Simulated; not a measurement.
## BeS: Li on a Be site

All numbers below come from an electronic-structure code, DFT PBE, scalar-relativistic, plane waves, PAW. Settings: 420 eV cutoff, 2×2×2 k-mesh, shifted by half a step, Gaussian smearing of 0.01 eV, collinear spin in charge 0 alone.

Host crystal, relaxed:

```yaml
crystal:
  lattice:
    - [0.00000, 2.43806, 2.43806]
    - [2.43806, 0.00000, 2.43806]
    - [2.43806, 2.43806, 0.00000]
  atoms:
    - { symbol: Be, position: [0.00000, 0.00000, 0.00000] }
    - { symbol: S, position: [0.75000, 0.75000, 0.75000] }
```

Supercell of 32 atoms, rows in host cell vectors: 1 1 1; 1 1 -3; -3 1 1. Atoms relax at the host's cell, keeping the symmetry that the supercell leaves at the site. The cell is small, so energies carry finite-size errors of tenths of an eV. The host's Kohn–Sham gap is 3.15 eV. Atoms are taken from and returned to the elements' standard states. Charged cells are corrected for image charges with the computed static dielectric tensor (mean 7.3) and aligned with the host's potential at far atoms (alignment terms reach 0.11 eV; the program doubts the alignment in some charges, where it is up to 0.11 eV). No band-filling term is added, and the Fermi level counts from the host's valence band top.

Defect: Li on a Be site at (0.000, 0.000, 0.000) of the host cell.

What is the formation energy of the neutral defect?

1.74 eV.

Does the neutral defect carry a moment, and how do its surroundings relax?

It changes the cell's moment by 0.50 μB (a fraction, from partly filled bands). The nearest neighbours before are 4 S at 2.11 Å; after relaxation the atoms near the site are 4 S at 2.28 Å; the largest move is 0.17 Å.

Charges +1, 0, -1 were computed. Which is stable where in the gap?

Among the charges computed the stable one is -1 at the valence band top and stays so across the gap. In charge +1, 0 the extra carrier would gain by moving to a band edge of the host, so it isn't bound in the gap. In charge +1, 0 the cell has partly filled bands: a level of the defect may be part filled, the carrier may sit in the host's bands, or levels may cross between the k points, so transitions that involve it are doubtful. Without the alignment that the program doubts, the level (0/-1) would lie at 0.09 eV, inside the gap, so these runs don't decide whether the defect changes charge there. Levels between neighbouring charges: (+1/0) -0.66 eV, (0/-1) -0.02 eV.

Time and hardware: 7 of the runs behind this needed 3.3 to 42 s of wall time each (median 11 s), on 1 to 10 threads of Arm Neoverse V1 or Intel Xeon Platinum 8259CL (Skylake/Cascade Lake), where recorded. Of these: PBE single point, 4.5 s on 4 threads; PBE relaxation (3 runs), 11 to 42 s each on 4 threads. Launch command of the longest: `dft run input.yaml --threads 4 --pin off --max-ram 6144MiB --backend cpu --events-out ev --progress --plain --runs-dir out`. This isn't a like-for-like benchmark. Some machines were shared with other jobs. The program was a development build.
